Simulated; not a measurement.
**YSi$_{2}$: strain energy, fitted**

YSi$_{2}$, P6/mmm, a = 4.062 Å, c = 3.902 Å. The structure is a COD entry; whether it is the stable form wasn't checked. The program: PBEsol, PAW, 420 eV, Γ-centred 12×12×14 mesh on 3 atoms, Gaussian smearing 0.10 eV; no spin polarisation. Series: biaxial strain in the a-b plane, c and atoms relaxed; x is the strain in per cent. y is the free energy over the unstrained cell, V0 = 18.592 Å³/atom.

| x (%) | y (meV/atom) |
| --- | --- |
| -3.0 | ? |
| -2.0 | 10.15 |
| -1.0 | 2.37 |
| 0.0 | 0.00 |
| 1.0 | 2.10 |
| 2.0 | 8.03 |
| 3.0 | 17.48 |

Question: Fit y = c2 x² + c3 x³ to the other rows, turn c2 into a modulus, and predict the missing energy.

Answer: Least squares on the rows shown. y = 2.2887 x² − 0.11808 x³. In eV per unit strain² c2 is 22.89; M is the biaxial modulus (E = M V0 ε²): 22.89 × 160.2 / (18.592) = 197 GPa. The unstrained cell keeps some stress along the strain, worth a slope of -0.05 meV/atom per %, which the form leaves out. At x = -3.0 the fit asked for gives 23.79 meV/atom. The run gave 23.88 meV/atom, so the fit is 0.09 meV/atom too low, within the rms miss on the fitted rows (0.10 meV/atom).

Wall times with 3 atoms in the input, where recorded: PBEsol single point, 5.1 s; PBEsol cell relaxation (6 runs), 21 to 29 s each. They ran on one thread of Arm Neoverse V2. The times give a sense of scale, and aren't a controlled comparison. The hosts were shared, and the program was a development build.
